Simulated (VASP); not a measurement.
## VASP 6.6.1, PBE single-point calculation, CaH2O2 (strained measured structure)

INCAR

```
ISMEAR = -1
GGA = PE
SIGMA = 0.02
ENCUT = 520
NSW = 0
LWAVE = .FALSE.
NELM = 120
PREC = Accurate
ISIF = 2
LELF = .TRUE.
IBRION = -1
LASPH = .TRUE.
LREAL = .FALSE.
LCHARG = .TRUE.
NBANDS = 20
EDIFF = 1E-7
```

KPOINTS

```
KPOINTS created by Atomic Simulation Environment
0
Gamma
12 12 6
0 0 0
```

KPOINTS_OPT

```
special points
6
Reciprocal
0.0000000000 0.0000000000 0.0000000000 1
0.5000000000 0.0000000000 0.0000000000 1
0.3333333333 0.3333333333 0.0000000000 1
0.0000000000 0.0000000000 0.5000000000 1
0.5000000000 0.0000000000 0.5000000000 1
0.3333333333 0.3333333333 0.5000000000 1
```

POSCAR

```
Ca H  O
 1.0000000000000000
     3.4716947083662775    0.0000000000000000    0.0000000000000000
    -1.7358473541831387    3.0065758116292045    0.0000000000000000
     0.0000000000000000    0.0000000000000000    4.8387441274000000
 Ca  H   O
   1   2   2
Cartesian
  0.0000000000000000  0.0000000000000000  0.0000000000000000
  0.0000000000000000  2.0043838744194691  2.6931171436245531
  1.7358473541831390  1.0021919372097345  2.1456269837754469
  0.0000000000000000  2.0043838744194691  3.6562645903003568
  1.7358473541831390  1.0021919372097345  1.1824795370996437
```

VASP ran with the recommended PBE PAW datasets (24 valence electrons in the cell).

Command

```
mpirun -np 1 vasp_std
```

OSZICAR

```
N       E                     dE             d eps       ncg     rms          rms(c)
DAV:   1     0.186708805384E+03    0.18671E+03   -0.12677E+04  4000   0.117E+03
DAV:   2    -0.206784304900E+02   -0.20739E+03   -0.20027E+03  4880   0.312E+02
DAV:   3    -0.314190972432E+02   -0.10741E+02   -0.10689E+02  4792   0.748E+01
DAV:   4    -0.318049318026E+02   -0.38583E+00   -0.38525E+00  6388   0.111E+01
DAV:   5    -0.318082158552E+02   -0.32841E-02   -0.32839E-02  4728   0.110E+00    0.118E+01
DAV:   6    -0.280323343647E+02    0.37759E+01   -0.15699E+01  4336   0.251E+01    0.428E+00
DAV:   7    -0.279758228915E+02    0.56511E-01   -0.68712E-01  4732   0.680E+00    0.266E+00
DAV:   8    -0.279545766726E+02    0.21246E-01   -0.16819E-01  5184   0.394E+00    0.472E-01
DAV:   9    -0.279530290645E+02    0.15476E-02   -0.29040E-02  4684   0.152E+00    0.146E-01
DAV:  10    -0.279544609515E+02   -0.14319E-02   -0.30548E-03  4604   0.411E-01    0.466E-02
DAV:  11    -0.279547573920E+02   -0.29644E-03   -0.36295E-04  4600   0.137E-01    0.288E-02
DAV:  12    -0.279548086644E+02   -0.51272E-04   -0.85968E-05  4512   0.562E-02    0.706E-03
DAV:  13    -0.279548101911E+02   -0.15267E-05   -0.45131E-06  5252   0.165E-02    0.191E-03
DAV:  14    -0.279548105317E+02   -0.34057E-06   -0.13290E-06  4396   0.785E-03    0.983E-04
DAV:  15    -0.279548105611E+02   -0.29469E-07   -0.95168E-08  4336   0.256E-03
   1 F= -.27954811E+02 E0= -.27954811E+02  d E =-.347489E-13
       N       E                     dE             ncg
DAV:   1     0.327298156835E+04   -0.45490E+04      240
DAV:   2     0.204980435393E+04   -0.12232E+04      300
DAV:   3     0.198933924598E+04   -0.60465E+02      284
DAV:   4     0.198647309016E+04   -0.28662E+01      392
DAV:   5     0.198645491305E+04   -0.18177E-01      276
DAV:   6     0.198645452232E+04   -0.39073E-03      360
DAV:   7     0.198645451943E+04   -0.28913E-05      280
DAV:   8     0.198645451937E+04   -0.54745E-07      280
```

From OUTCAR

```
k-points           NKPTS =    100   k-points in BZ     NKDIM =    100   number of bands    NBANDS=     20

   NELECT =      24.0000    total number of electrons

   dimension x,y,z NGX =    28 NGY =   28 NGZ =   36
   dimension x,y,z NGXF=    56 NGYF=   56 NGZF=   72

  energy-cutoff  :      520.00
  volume of cell :       50.51
      direct lattice vectors                 reciprocal lattice vectors
     3.471694708  0.000000000  0.000000000     0.288043761  0.166302143  0.000000000
    -1.735847354  3.006575812  0.000000000     0.000000000  0.332604286  0.000000000
     0.000000000  0.000000000  4.838744127     0.000000000  0.000000000  0.206665195

 k-points in reciprocal lattice and weights: KPOINTS created by Atomic Simulation Env
   0.00000000  0.00000000  0.00000000       0.001
   0.08333333 -0.00000000  0.00000000       0.007
   0.16666667  0.00000000  0.00000000       0.007
   0.25000000  0.00000000  0.00000000       0.007
   0.33333333  0.00000000  0.00000000       0.007
   0.41666667 -0.00000000  0.00000000       0.007
   0.50000000  0.00000000  0.00000000       0.003
   0.08333333  0.08333333  0.00000000       0.007
   ...

 E-fermi :   0.6351

 k-point     1 :       0.0000    0.0000    0.0000
  band No.  band energies     occupation
      1     -36.8166      2.00000
      2     -18.5281      2.00000
      3     -17.7049      2.00000
      4     -17.7049      2.00000
      5     -17.4738      2.00000
      6     -15.9421      2.00000
      7      -5.5932      2.00000
      8      -3.3713      2.00000
      9      -1.0460      2.00000
     10      -1.0460      2.00000
     11       0.1178      2.00000
     12       0.1178      2.00000
     13       4.7020      0.00000
     14       7.6076      0.00000
     15       8.2127      0.00000
     16       8.2127      0.00000
     17       8.6593      0.00000
     18       9.9921      0.00000
     19       9.9921      0.00000
     20      13.4898      0.00000

 k-point     2 :       0.0833   -0.0000    0.0000
  band No.  band energies     occupation
      1     -36.8127      2.00000
      2     -18.5004      2.00000
      3     -17.9315      2.00000
      4     -17.7122      2.00000
      5     -17.2493      2.00000
      6     -15.9829      2.00000
      7      -5.5292      2.00000
      8      -3.4260      2.00000
      9      -1.0384      2.00000
     10      -1.0264      2.00000
     11      -0.0754      2.00000
     12       0.0807      2.00000
     13       4.9383      0.00000
     14       7.5858      0.00000
     15       7.7858      0.00000
     16       8.2888      0.00000
     17       9.1576      0.00000
     18      10.0274      0.00000
     19      10.1479      0.00000
     20      13.5170      0.00000

 k-point     3 :       0.1667    0.0000    0.0000
  band No.  band energies     occupation
      1     -36.8020      2.00000
      2     -18.4298      2.00000
      3     -18.2133      2.00000
      4     -17.7322      2.00000
      5     -16.9669      2.00000
      6     -16.0943      2.00000
      7      -5.3530      2.00000
      8      -3.5727      2.00000
      9      -1.0327      2.00000
     10      -0.9720      2.00000
     11      -0.5209      2.00000
     12      -0.0205      2.00000
     13       5.5162      0.00000
     14       7.2224      0.00000
     15       7.6956      0.00000
     16       8.5040      0.00000
     17       9.6430      0.00000
     18      10.1302      0.00000
     19      10.6769      0.00000
     20      13.5902      0.00000

 k-point     4 :       0.2500    0.0000    0.0000
  band No.  band energies     occupation
      1     -36.7873      2.00000
      2     -18.5220      2.00000
      3     -18.2520      2.00000
      4     -17.7592      2.00000
      5     -16.7511      2.00000
      6     -16.2302      2.00000
      7      -5.1058      2.00000
      8      -3.7724      2.00000
      9      -1.1987      2.00000
     10      -0.8932      2.00000
     11      -0.8529      2.00000
     12      -0.1608      2.00000
     13       6.1945      0.00000
     14       6.8448      0.00000
     15       7.8120      0.00000
     16       8.8201      0.00000
     17      10.0255      0.00000
     18      10.2856      0.00000
     19      11.2537      0.00000
     20      13.5914      0.00000

 k-point     5 :       0.3333    0.0000    0.0000
  band No.  band energies     occupation
      1     -36.7725      2.00000
      2     -18.7186      2.00000
      3     -18.0992      2.00000
      4     -17.7859      2.00000
      5     -16.7160      2.00000
      6     -16.2678      2.00000
      7      -4.8399      2.00000
      8      -3.9869      2.00000
      9      -1.6088      2.00000
     10      -0.8617      2.00000
     11      -0.8005      2.00000
     12      -0.3131      2.00000
     13       6.3598      0.00000
     14       7.0456      0.00000
     15       8.0047      0.00000
     16       9.1721      0.00000
     17      10.3191      0.00000
     18      10.4597      0.00000
     19      11.3796      0.00000
     20      13.3250      0.00000

 k-point     6 :       0.4167   -0.0000    0.0000
  band No.  band energies     occupation
      1     -36.7617      2.00000
      2     -18.8485      2.00000
      3     -17.9467      2.00000
      4     -17.8054      2.00000
      5     -16.8373      2.00000
      6     -16.2001      2.00000
      7      -4.5965      2.00000
      8      -4.1919      2.00000
      9      -1.9093      2.00000
     10      -0.8289      2.00000
     11      -0.6991      2.00000
     12      -0.4571      2.00000
     13       6.1491      0.00000
     14       7.6315      0.00000
     15       8.1886      0.00000
     16       9.4606      0.00000
     17      10.1971      0.00000
     18      10.6026      0.00000
     19      11.3923      0.00000
     20      13.3109      0.00000

 k-point     7 :       0.5000    0.0000    0.0000
  band No.  band energies     occupation
      1     -36.7577      2.00000
      2     -18.8935      2.00000
      3     -17.8766      2.00000
      4     -17.8126      2.00000
      5     -16.9081      2.00000
      6     -16.1653      2.00000
      7      -4.3881      2.00000
      8      -4.3863      2.00000
      9      -2.0158      2.00000
     10      -0.8132      2.00000
     11      -0.5998      2.00000
     12      -0.5719      2.00000
     13       6.0657      0.00000
     14       7.9142      0.00000
     15       8.2675      0.00000
     16       9.5741      0.00000
     17       9.9865      0.00000
     18      10.6596      0.00000
     19      11.4676      0.00000
     20      13.3288      0.00000

 k-point     8 :       0.0833    0.0833    0.0000
  band No.  band energies     occupation
      1     -36.8054      2.00000
      2     -18.4479      2.00000
      3     -18.1452      2.00000
      4     -17.7285      2.00000
      5     -17.0366      2.00000
      6     -16.0596      2.00000
      7      -5.4093      2.00000
      8      -3.5265      2.00000
      9      -1.0251      2.00000
     10      -0.9941      2.00000
     11      -0.3922      2.00000
     12       0.0103      2.00000
     13       5.3425      0.00000
     14       7.4405      0.00000
     15       7.5517      0.00000
     16       8.4698      0.00000
     17       9.5213      0.00000
     18      10.1023      0.00000
     19      10.5050      0.00000
     20      13.5674      0.00000

 k-point     9 :       0.1667    0.0833    0.0000
  band No.  band energies     occupation
      1     -36.7927      2.00000
      2     -18.4151      2.00000
      3     -18.3227      2.00000
      4     -17.7588      2.00000
      5     -16.7996      2.00000
      6     -16.1899      2.00000
      7      -5.1986      2.00000
      8      -3.6985      2.00000
      9      -1.0429      2.00000
     10      -0.9393      2.00000
     11      -0.8257      2.00000
     12      -0.1051      2.00000
     13       5.9687      0.00000
     14       7.0822      0.00000
     15       7.5603      0.00000
     16       8.7788      0.00000
     17       9.8596      0.00000
     18      10.2482      0.00000
     19      11.0806      0.00000
     20      13.6419      0.00000

 k-point    10 :       0.2500    0.0833    0.0000
  band No.  band energies     occupation
      1     -36.7779      2.00000
      2     -18.6172      2.00000
      3     -18.1978      2.00000
      4     -17.7949      2.00000
      5     -16.6531      2.00000
      6     -16.2980      2.00000
      7      -4.9457      2.00000
      8      -3.9029      2.00000
      9      -1.3895      2.00000
     10      -0.9356      2.00000
     11      -0.8623      2.00000
     12      -0.2302      2.00000
     13       6.5283      0.00000
     14       6.8543      0.00000
     15       7.7103      0.00000
     16       9.1182      0.00000
     17      10.1849      0.00000
     18      10.4457      0.00000
     19      11.3887      0.00000
     20      13.4497      0.00000

 ...

  Total        2.2625553      2.2625553      1.8465482     -0.0000000      0.0000000      0.0000000
  in kB       71.7733863     71.7733863     58.5766993     -0.0000000      0.0000000      0.0000000
  external PRESSURE =      67.3744906 kB  Pullay stress =       0.0000000 kB

 POSITION                                       TOTAL-FORCE (eV/Angst)
 -----------------------------------------------------------------------------------
      0.00000      0.00000      0.00000         0.000000     -0.000000      0.000000
      0.00000      2.00438      2.69312         0.000000      0.000000     -0.482162
      1.73585      1.00219      2.14563         0.000000     -0.000000      0.482162
      0.00000      2.00438      3.65626         0.000000      0.000000      0.382420
      1.73585      1.00219      1.18248        -0.000000     -0.000000     -0.382420
 -----------------------------------------------------------------------------------
    total drift:                               -0.000000     -0.000000     -0.000000

  FREE ENERGIE OF THE ION-ELECTRON SYSTEM (eV)
  ---------------------------------------------------
  free  energy   TOTEN  =       -27.9548105611 eV

  energy  without entropy=      -27.9548105611  energy(sigma->0) =      -27.95481056
```

```
gap between bands v and c : 4.58 eV
least direct gap          : 4.58 eV
pressure                  : 6.7 GPa
largest force             : 0.48 eV/Å
```

Band v is the last that the valence electrons fill when counted band by band, and c is the next.

The run took about 93 s on one core of a shared host (Intel Xeon Platinum 8488C) and held 0.29 GiB at most.
